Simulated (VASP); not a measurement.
Crystal: LaCuSb2.

```
CELL_PARAMETERS angstrom
4.39655 0.00000 0.00000
0.00000 4.39655 0.00000
0.00000 0.00000 10.37949
ATOMIC_POSITIONS crystal
La 0.00000 0.50000 0.75071
La 0.50000 0.00000 0.24929
Cu 0.50000 0.50000 0.50000
Cu 0.00000 0.00000 0.50000
Sb 0.50000 0.50000 0.00000
Sb 0.00000 0.00000 0.00000
Sb 0.00000 0.50000 0.35664
Sb 0.50000 0.00000 0.64336
```

The cell is a database's computed one.

| Quantity | Value |
| --- | --- |
| Program | VASP 6.6.1 |
| Task | relaxation of cell and atoms |
| Functional | PBEsol |
| Potentials or basis | VASP PAW PBE potentials, release 64 (La, Cu, Sb) |
| Cutoff | 600 eV |
| k mesh | 8 × 8 × 4 |
| Occupations | gaussian, width 0.1 eV |
| Spin | no spin polarisation |

At the start: pressure -2.7 GPa; volume 25.08 Å³/atom.

Problem. How do energy, volume and symmetry change on relaxing?

Solution. Over 14 steps the energy falls by 11.3 meV/atom and the volume is 24.03 Å³/atom (-4.2 %); space group P4/nmm (No. 129, to 0.05 Å).

The path:
```
step  energy change (eV)  largest force (eV/Å)  pressure (GPa)  volume (Å³)
   1              0.0000                0.2341           -2.74       200.63
   2             -0.0471                0.3856            2.04       188.43
   3             -0.0731                0.2973            0.11       192.81
   4             -0.0823                0.1947            0.07       192.67
   5             -0.0885                0.0229            0.03       192.42
   6             -0.0896                0.0074           -0.09       192.59
   7             -0.0898                0.0183           -0.18       192.72
   8             -0.0901                0.0253            0.07       192.01
   9             -0.0902                0.0236           -0.01       192.21
  10             -0.0902                0.0234            0.00       192.20
  11             -0.0902                0.0143            0.01       192.18
  12             -0.0903                0.0021            0.03       192.15
  13             -0.0903                0.0043           -0.04       192.30
  14             -0.0903                0.0031            0.00       192.22
```

Final structure:
```xyz
8
Lattice="4.3419 0.0000 0.0000 0.0000 4.3419 0.0000 0.0000 0.0000 10.1966" Properties=species:S:1:pos:R:3 pbc="T T T"
La    0.0000    2.1709    7.6206
La    2.1709    0.0000    2.5760
Cu    2.1709    2.1709    5.0983
Cu    0.0000    0.0000    5.0983
Sb    2.1709    2.1709    0.0000
Sb    0.0000    0.0000    0.0000
Sb    0.0000    2.1709    3.5890
Sb    2.1709    4.3419    6.6077
```

Caveat: the PAW data sets were made with another functional, which shifts forces and pressure a little.

Time and hardware: the PBEsol cell relaxation behind this (8 atoms in its input) needed 81 min on one MPI rank of Intel Xeon 6975P-C (Granite Rapids). The command was `mpirun -np 1 vasp_std > vasp.out`. The host was shared with other jobs, which can slow a run.
